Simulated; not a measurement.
Space group Pm-3m (No. 221). a = 3.272 Å, b = 3.272 Å, c = 3.272 Å, α = 90.00°, β = 90.00°, γ = 90.00°
| atom | site | symmetry | x | y | z |
| --- | --- | --- | --- | --- | --- |
| Mg | 1b | m-3m | 0.5000 | 0.5000 | 0.5000 |
| Au | 1a | m-3m | 0.0000 | 0.0000 | 0.0000 |

Equation of state of this MgAu structure (not necessarily the ground state), with shape and atoms relaxed at each volume where symmetry leaves them free. It has no gap at any of these volumes. Level of theory: DFT r2SCAN, scalar-relativistic, plane waves, PAW.

Cutoff 500 eV; k points 14×14×14 on the computed 2-atom cell (Γ-centred); Gaussian smearing, width 0.10 eV; no spin polarisation.

```csv
V (Å³/atom),E − E(largest V) (meV/atom),P (GPa)
15.407,50.59,16.03
15.932,6.75,10.90
16.457,-21.72,6.61
16.982,-37.30,3.01
17.508,-42.06,-0.02
18.033,-37.72,-2.56
18.558,-25.74,-4.68
19.258,0.00,-6.99
```

Task: Fit a third-order Birch–Murnaghan equation to E(V).

Result: V0 = 17.50 Å³/atom, B0 = 92 GPa, B0' = 4.8.

Spin-orbit coupling is left out, which matters for the bands of heavy elements.

Wall time of the runs with 2 atoms in the input, where recorded: r2SCAN single point (7 runs), 8.7 to 12 s each; r2SCAN cell relaxation, 36 s. They ran on one thread of Arm Neoverse V1. This isn't a like-for-like benchmark. The hosts were shared, and the program was a development build.
